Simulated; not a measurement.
ScF₃: the gap against volume

ScF₃, Pm-3m, a = 4.063 Å. The structure is a COD entry; whether it is the stable form wasn't checked. The program: PBE, PAW, 420 eV, Γ-centred 6×6×6 mesh on 4 atoms, Gaussian smearing 0.02 eV; no spin polarisation. Shape and atoms are relaxed at each volume; x = ln(V/V0) with V0 = 16.766 Å³/atom. The gap is read at the mesh points alone.

| x | gap y (eV) |
| --- | --- |
| -0.1278 | ? |
| -0.0943 | 6.642 |
| -0.0619 | 6.473 |
| -0.0305 | 6.308 |
| 0.0000 | 6.145 |
| 0.0296 | 5.986 |
| 0.0583 | 5.829 |
| 0.0953 | 5.627 |

**Question.** Fit a straight line to the other rows, give the volume deformation potential of the gap and its pressure coefficient, and predict the missing gap. B0 = 89.6 GPa.

**Answer.** Means x = -0.0005000, y = 6.1443; Σ(Δx)² = 0.02701, ΣΔxΔy = -0.1446; the slope is their ratio. y = 6.1416 − 5.3551 x. The slope is the deformation potential a = dE_g/d ln V = -5.36 eV, and dE_g/dP = −a/B0 = 59.8 meV/GPa. At x = -0.1278 the fit asked for gives 6.826 eV. The run gave 6.813 eV, so the fit is 0.013 eV too high, 1.1 % of the span of the series, against an rms of 0.003 eV on the fitted rows. The row lies outside the fitted range. With a term in x² added, a fit to the same known rows predicts 6.815 eV, so most of the miss is curvature that the known rows already hold.

Semilocal functionals give gaps under the measured ones; changes of the gap mostly carry over better.

Wall times with 4 atoms in the input, where recorded: PBE fixed-volume relaxation (7 runs), 3.9 to 4.6 s each on one thread (processor not recorded); PBE cell relaxation, 10 s on one thread of Intel Xeon 6975P-C (Granite Rapids). This isn't a like-for-like benchmark. Some hosts were shared with other jobs. The program was a development build.
